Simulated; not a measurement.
Input and command of a calculation (plane waves; scalar-relativistic PAW potentials unless the input names others):

```yaml
crystal:
  lattice:
    - [3.0941201812, -2.9e-09, 0.0]
    - [-1.5470600881, 2.6795866807, 0.0]
    - [0.0, 0.0, 10.1293391959]
  atoms:
    - { symbol: Si, position: [0.6666666667, 0.3333333333, 0.9378441878] }
    - { symbol: Si, position: [0.3333333333, 0.6666666667, 0.4378441878] }
    - { symbol: Si, position: [0.0, 0.0, 0.6878995565] }
    - { symbol: Si, position: [0.0, 0.0, 0.1878995565] }
    - { symbol: C, position: [0.6666666667, 0.3333333333, 0.7498074458] }
    - { symbol: C, position: [0.3333333333, 0.6666666667, 0.2498074458] }
    - { symbol: C, position: [0.0, 0.0, 0.5004478099] }
    - { symbol: C, position: [0.0, 0.0, 0.0004478099] }
basis:
  ecutwfc: 420
kpoints:
  mp_grid: { grid: [12, 12, 4] }
hamiltonian:
  xc: lda+u
scf:
  occupations: { method: gaussian, width: 0.02 }
  max_iter: 80
output:
  forces: true
  eigenvalues: true
  stress: true
```

```bash
dft run input.yaml --threads 4 --pin off --max-ram 8192MiB --backend cpu --events-out ev --progress --plain --runs-dir out
```

What will the program do with this input?

The program refuses it, because of an unknown functional (hamiltonian.xc: "pbe" → "lda+u"). With the sound run's settings it is accepted.

Abridged log:
```
Error: YAML parse error: error: line 20 column 7: hamiltonian.xc: unknown variant `lda+u`, expected one of `lda`, `lda-pw`, `pw92`, `pbe`, `pbesol`, `rpbe`, `revpbe`, `blyp`, `pbe0`, `revpbe0`, `b3lyp`, `b3lyp5`, `hse06`, `wpbeh`, `hiss`, `lc_wpbe`, `cam_b3lyp`, `hf`, `r2scan`, `r2scanh`, `r2scan0`, `r2scan50`
  --> <input>:20:7
   |
18 |   mp_grid: { grid: [12, 12, 4] }
19 | hamiltonian:
20 |   xc: lda+u
   |       ^ hamiltonian.xc: unknown variant `lda+u`, expected one of `lda`, `lda-pw`, `pw92`, `pbe`, `pbesol`, `rpbe`, `revpbe`, `blyp`, `pbe0`, `revpbe0`, `b3lyp`, `b3lyp5`, `hse06`, `wpbeh`, `hiss`, `lc_wpbe`, `cam_b3lyp`, `hf`, `r2scan`, `r2scanh`, `r2scan0`, `r2scan50`
21 | scf:
22 |   occupations: { method: gaussian, width: 0.02 }
   |
```